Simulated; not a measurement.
Single run: RbGeCl₃

The command:

```bash
dft run input.yaml --threads 1 --pin off --max-ram 2560MiB --backend cpu --events-out ev --progress --plain --runs-dir out
```

The input file (plane waves):

```yaml
crystal:
  lattice:
    - [7.937001, 0.0, 0.0]
    - [0.0, 6.896686, 0.0]
    - [-1.621332, 0.0, 5.530196]
  atoms:
    - { symbol: Ge, position: [0.1205, 0.25, 0.0738] }
    - { symbol: Ge, position: [0.8795, 0.75, 0.9262] }
    - { symbol: Cl, position: [0.1256, 0.25, 0.6761] }
    - { symbol: Cl, position: [0.8744, 0.75, 0.3239] }
    - { symbol: Cl, position: [0.3233, 0.0062, 0.1878] }
    - { symbol: Cl, position: [0.6767, 0.5062, 0.8122] }
    - { symbol: Cl, position: [0.6767, 0.9938, 0.8122] }
    - { symbol: Cl, position: [0.3233, 0.4938, 0.1878] }
    - { symbol: Rb, position: [0.7057, 0.25, 0.3257] }
    - { symbol: Rb, position: [0.2943, 0.75, 0.6743] }
  symmetry: { tolerance: 0.0003 }
kpoints:
  mp_grid: { grid: [3, 3, 3], shift: [0, 0, 0] }
magnetization:
  spin_polarized: false
scf:
  occupations: { method: fermi_dirac }
  max_iter: 80
hamiltonian:
  pseudopotentials: { kind: paw }
  xc: pbe
  hubbard: { sites: [{ species: Rb, l: p, u_eff: 20.0 }] }
basis:
  ecutwfc: 420
output:
  forces: true
  stress: true
  eigenvalues: true
```

Origin of the cell: a database entry, scaled a little.

The smearing width isn't typed, so it takes its default of 0.1 eV.

Output (shortened):

```
Ge: projections on atomic orbitals take those of the free atom [Ar] 3d10 4s2 4p2, of charge +0.00 (hamiltonian.pseudopotentials.projection_atoms); the dataset's partial waves leave at most 1. […]
Cl: projections on atomic orbitals take those of the free atom [Ne] 3s2 3p5, of charge +0.00 (hamiltonian.pseudopotentials.projection_atoms); the dataset's partial waves leave at most 2.1e-7 […]
Rb: projections on atomic orbitals take those of the free atom [Ar 3d10] 4s2 4p6 5s1, of charge +0.00 (hamiltonian.pseudopotentials.projection_atoms); the dataset's partial waves leave at mos […]
Rb: the file doesn't list 5p, so it is added from the neutral free atom; the dataset's partial waves leave at most 1.2e-5 of an orbital's norm unspanned inside its sphere
Pseudopotentials: kind: paw
Pseudopotential: Ge, paw, valence charge 14, recommended cutoff 420 eV (normal), Ge.paw
Pseudopotential: Cl, paw, valence charge 7, recommended cutoff 420 eV (normal), Cl.paw
Pseudopotential: Rb, paw, valence charge 9, recommended cutoff 420 eV (normal), Rb.paw
Functional definition: PBE
  exchange = pbe_x(kappa = kappa, mu = beta*pi^2/3)
  correlation = pbe_c(beta = beta)
Crystal: 10 atoms, lattice volume = 302.717 Å³
[… 11 lines left out …]
Initial density: superposition of atomic densities (chi_scale 0.1, normalization cell, long waves of neutral atoms under a Hubbard term (reshape's long-wave potential 0.03 eV rms, cloud 3.22 Å wide))
Functional: x = pbe(κ = 0.804, μ = 0.219515), c = pbe(β = 0.066725)
SCF iter   1: F=—  HF=-21609.027727 eV  Δρ=3.63e-2  dr2=6.50e0
SCF iter   2: F=—  HF=-21607.127209 eV  Δρ=1.49e-2  dr2=1.35e0  defer=20
SCF iter   3: F=—  HF=-21606.662487 eV  Δρ=5.67e-3  dr2=1.85e-1  defer=20
SCF iter   4: F=—  HF=-21606.616496 eV  Δρ=2.53e-3  dr2=2.64e-2  defer=20
SCF iter   5: F=—  HF=-21606.617153 eV  Δρ=6.60e-4  dr2=2.18e-3  defer=20
SCF iter   6: F=—  HF=-21606.617754 eV  Δρ=2.28e-4  dr2=1.81e-4  defer=20
SCF iter   7: F=—  HF=-21606.617998 eV  Δρ=5.51e-5  dr2=1.22e-5  defer=20
SCF iter   8: F=—  HF=-21606.618024 eV  Δρ=1.45e-5  dr2=1.07e-6  defer=20
SCF iter   9: F=-21606.618025 eV  HF=-21606.618025 eV  Δρ=4.54e-6  dr2=7.66e-8
SCF 1 converged in 9 iterations: F = -21606.618025 eV  dr2 = 7.66e-8
SCF converged after 9 iterations
Free energy (F): -21606.618025 eV
Harris-Foulkes:  -21606.618025 eV  (|F-HF|=2.50e-8)
Internal energy: -21606.618025 eV  (E = F + TS)
E sigma→0 (E₀):  -21606.618025 eV
Entropy (-TS):   -0.000000 eV (-0.000 meV/atom)
[… 25 lines left out …]
  atom   7  Cl    -0.027051     0.244745    -0.074652
  atom   8  Cl     0.027051     0.244745     0.074652
  atom   9  Rb    -0.039899     0.000000    -0.001875
  atom  10  Rb     0.039899    -0.000000     0.001875
  max |Σ_I F_I| component: 3.47e-17 eV/Å
--- Stress (GPa, compression-positive) ---
        4.361180      -0.000000       0.186076
       -0.000000       4.832202      -0.000000
        0.186076      -0.000000       4.244874
  P = ⅓ Tr σ = 4.4794 GPa (44.794 kbar)
Occupation matrices written to <dir>
```

**Question.** What is wrong with this input?

**Answer.** It holds an enormous U: `hamiltonian.hubbard` typed as { sites: [{ species: Rb, l: p, u_eff: 20.0 }] }. The calculation finished and met its thresholds. Its numbers aren't properties of the system.

Time: 17 s on 1 thread of Arm Neoverse V1 (shared host), peak memory 0.61 GiB, from the program's own first density.
